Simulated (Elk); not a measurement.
# HoIr: Fourier components of the all-electron density

```
CELL_PARAMETERS angstrom
3.38300 0.00000 0.00000
0.00000 3.38300 0.00000
0.00000 0.00000 3.38300
ATOMIC_POSITIONS crystal
Ho 0.00000 0.00000 0.00000
Ir 0.50000 0.50000 0.50000
```

Atom numbers follow the list: Ho1, Ir2.

The cell comes from COD entry 2310186, which wasn't checked; take it as a given geometry.

Where the f shell is localised, expect the real compound to differ from this run without U.

Runs of this kind can end on a higher state of the open shell or of the magnetic order, so this needn't be the ground state of the method.

Spin–orbit coupling is left out, though it moves levels of the heavy atoms by tenths of an eV or more.

Computed with DFT, PBE, all-electron APW+lo, Dirac cores, scalar-relativistic bands (Elk 11.2.3 with local patches).

The runs use a Γ-centred 9×9×9 k mesh, Fermi–Dirac smearing of 0.0544 eV, R·Kmax = 8 on the mean sphere radius, lmax = 10, spin-polarised from start moments Ho1 up, ending with a cell moment of 3.93 μB; no run of a second program bears this one out, and levels, gaps and moments can depend on Elk's basis and start.

|F| is in electrons for the cell listed above (2 atoms), for atoms at rest (no thermal factor, no anomalous dispersion); h k l refer to that cell's reciprocal vectors, one member of each set of equal d and |F|.

(1) List the first reflections with d and |F|.

(2) What is F(000)?

## Answers

(1) 
```
  h k l  count   d (Å)  sin θ/λ (1/Å)  F modulus (e)
  1 0 0      6  3.3830          0.148           9.99
 1 -1 0     12  2.3921          0.209         119.51
  1 1 1      8  1.9532          0.256           8.80
  0 0 2      6  1.6915          0.296         107.17
  1 2 0     24  1.5129          0.330           8.53
 1 -2 1     24  1.3811          0.362          98.73
 0 2 -2     12  1.1961          0.418          92.14
  0 3 0      6  1.1277          0.443           8.01
 1 -2 2     24  1.1277          0.443           8.17
  3 1 0     24  1.0698          0.467          86.75
 1 -3 1     24  1.0200          0.490           7.87
2 -2 -2      8  0.9766          0.512          82.44
```

(2) The number of electrons in the cell, 144.

Timing: a run of the Elk calculation behind this (2 atoms in its input) took 5.6 min (wall time) on one thread of Intel Xeon 6975P-C (Granite Rapids). Launch command: `OMP_NUM_THREADS=1 elk`. The host was shared with other jobs.
